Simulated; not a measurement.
A relaxation computed with an electronic-structure code, from input to last step.

```yaml
crystal:
  lattice:
    - [0.0, 2.6442094523, 2.6442094523]
    - [2.6442094523, 0.0, 2.6442094523]
    - [2.6442094523, 2.6442094523, 0.0]
  atoms:
    - { symbol: Fe, position: [0.75, 0.75, 0.75], spin: 1.02 }
    - { symbol: Fe, position: [0.25, 0.25, 0.25], spin: 1.02 }
    - { symbol: Fe, position: [0.5, 0.5, 0.5], spin: 2.59 }
    - { symbol: Si, position: [0.0, 0.0, 0.0] }
basis:
  ecutwfc: 420
kpoints:
  mp_grid: { grid: [14, 14, 14] }
hamiltonian:
  xc: pbe
scf:
  occupations: { method: gaussian, width: 0.1 }
output:
  forces: true
  stress: true
  eigenvalues: true
  populations: true
magnetization:
  spin_polarized: true
relax:
  adjacent_minimum: "off"
  f_tol: 0.008
  max_steps: 50
  cell: { stress_tol: 0.08, p_target: 50.0 }
```

```bash
dft run input.yaml --threads 1 --pin off --max-ram 2560MiB --backend cpu --events-out ev --progress --plain --runs-dir out
```

Theory: DFT PBE, scalar-relativistic, plane waves, PAW.

Of 4 frames 3 are shown, positions in Å and forces in eV/Å; the SCF threshold varies from step to step. Steps run on the plane waves of an earlier cell, with a Pulay correction in the pressure. The basis is chosen afresh for the last frame, the zero of the energies, and at times for earlier ones too; energy and pressure step there, also at an unchanged geometry. The relaxation lowers the enthalpy F + PV at the target pressure, so the free energy itself can rise.

```xyz
4
Lattice="0.0000 2.6442 2.6442 2.6442 0.0000 2.6442 2.6442 2.6442 0.0000" Properties=species:S:1:pos:R:3:forces:R:3 pbc="T T T" step=1 free_energy_over_end_meV_per_atom=29.85 pressure_GPa=54.42
Fe    3.9663    3.9663    3.9663    0.0000    0.0000    0.0000
Fe    1.3221    1.3221    1.3221    0.0000    0.0000    0.0000
Fe    2.6442    2.6442    2.6442    0.0000    0.0000    0.0000
Si    0.0000    0.0000    0.0000    0.0000    0.0000    0.0000
4
Lattice="0.0000 2.6499 2.6499 2.6499 0.0000 2.6499 2.6499 2.6499 0.0000" Properties=species:S:1:pos:R:3:forces:R:3 pbc="T T T" step=2 free_energy_over_end_meV_per_atom=10.17 pressure_GPa=51.53
Fe    3.9748    3.9748    3.9748    0.0000    0.0000    0.0000
Fe    1.3249    1.3249    1.3249    0.0000    0.0000    0.0000
Fe    2.6499    2.6499    2.6499    0.0000    0.0000    0.0000
Si    0.0000    0.0000    0.0000    0.0000    0.0000    0.0000
4
Lattice="0.0000 2.6529 2.6529 2.6529 0.0000 2.6529 2.6529 2.6529 0.0000" Properties=species:S:1:pos:R:3:forces:R:3 pbc="T T T" step=4 free_energy_over_end_meV_per_atom=0.00 pressure_GPa=50.03
Fe    3.9794    3.9794    3.9794    0.0000    0.0000    0.0000
Fe    1.3265    1.3265    1.3265    0.0000    0.0000    0.0000
Fe    2.6529    2.6529    2.6529    0.0000    0.0000    0.0000
Si    0.0000    0.0000    0.0000    0.0000    0.0000    0.0000
```

It took 91 s on 1 thread of Arm Neoverse V2 (shared host), peak memory 0.5 GiB.

Only parallel moments were tried here.